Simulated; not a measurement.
Runs of the program on RbCl. The structure is cubic, space group Pm-3m (No. 221). The conventional cell has a = 3.936 Å, b = 3.936 Å, c = 3.936 Å, α = 90.00°, β = 90.00°, γ = 90.00°. Around Rb (site symmetry m-3m) lie 8 Cl at 3.41 Å. Cl (site symmetry m-3m) has 8 Rb at 3.41 Å as nearest neighbours. Measurements of this composition are mostly on another form, of space group No. 225.

```tsv
task	level	potentials or basis	spin	cell	k mesh	cutoff (eV)	smearing	driver	points for each segment of the path	conventional	other keys	gap on the mesh (eV)	pressure (GPa)	moment (μB)	largest force (eV/Å)
projected density of states	LDA	built-in PAW accurate	off	as given	7 × 7 × 7	900	cold 0.05 eV	chain	-	-	scf.occupations.method = cold; scf.occupations.width = 0.05; …	4.55	(b)	-	-
band structure	r2SCAN+D4	built-in PAW	SOC, no magnetisation	atoms moved at random, drawn with an rms of 0.02 Å	5 × 5 × 5	500	fermi-dirac 0.01 eV	chain	14	-	-	5.78	-0.3	-	0.03
electric field gradients	HSE03	built-in PAW	off	volume scaled by 1.04	4 × 4 × 4	420	fermi-dirac 0.1 eV	-	-	-	-	5.88	(a)	-	-
relaxation of cell and atoms	PBEsol+D4	built-in PAW	SOC, no magnetisation	relaxed	7 × 7 × 7	420	gaussian 0.1 eV	chain	-	yes	-	(c)	0.0	-	-
projected density of states	r2SCANh	built-in PAW	SOC, no magnetisation	as given	4 × 4 × 4	500	cold 0.1 eV	chain	-	-	-	6.43	-0.1	-	-
ladder of functionals	PBEsol	built-in PAW	non-collinear, program default start, SOC	atoms moved at random, drawn with an rms of 0.1 Å	5 × 5 × 5	420	cold 0.05 eV	chain	-	-	hamiltonian.xc = pbesol; scf.eigensolver.kind = davidson	4.81	-0.7	0.00	0.04
projected density of states	HSE03	PseudoDojo PBEsol stringent	collinear, ferromagnetic start	volume scaled by 0.88	5 × 5 × 5	789	gaussian 0.01 eV	chain	-	-	-	6.86	4.1	0.00	-
band structure	rPW86-PBE+rVV10	NC or PseudoDojo by element	off	cell strained at random at fixed volume	5 × 5 × 5	789	tetrahedron	chain	14	-	-	4.64	-	-	-
```

Task: Fill in the values left out.

Result: (a) -0.2; (b) -2.3; (c) 5.07.

Caveats: odd divisions of the mesh miss points on the zone boundary, where band edges often lie, so the gap on the mesh can be too wide (some runs); the thresholds are loose for stress (some runs); the PAW data sets were made with another functional, which shifts forces and pressure a little (some runs); the potentials were made for another functional, which shifts forces and pressure (some runs); the PAW data sets come from PBE, with cores solved anew for the run's functional, which leaves a small shift of forces and pressure (some runs); the starting moments weren't kept (some runs); the rVV10 pressure on norm-conserving files is uncertain (some runs).

A k mesh can miss the band edges, and rows without SOC leave out spin-orbit coupling on Rb.

Runs at the PBE level aren't shown here.

Time and hardware: 8 timed runs behind this (inputs of 2 atoms) needed 9.5 to 94 s of wall time each (median 21 s), on 2 threads of Arm Neoverse N1. Of these: PBEsol+D4 cell relaxation with spin-orbit coupling, 14 s; r2SCAN+D4 band structure with spin-orbit coupling, 69 s. The times give a sense of scale, and aren't a controlled comparison. The hosts were shared, so the times are rough. The program was a development build.
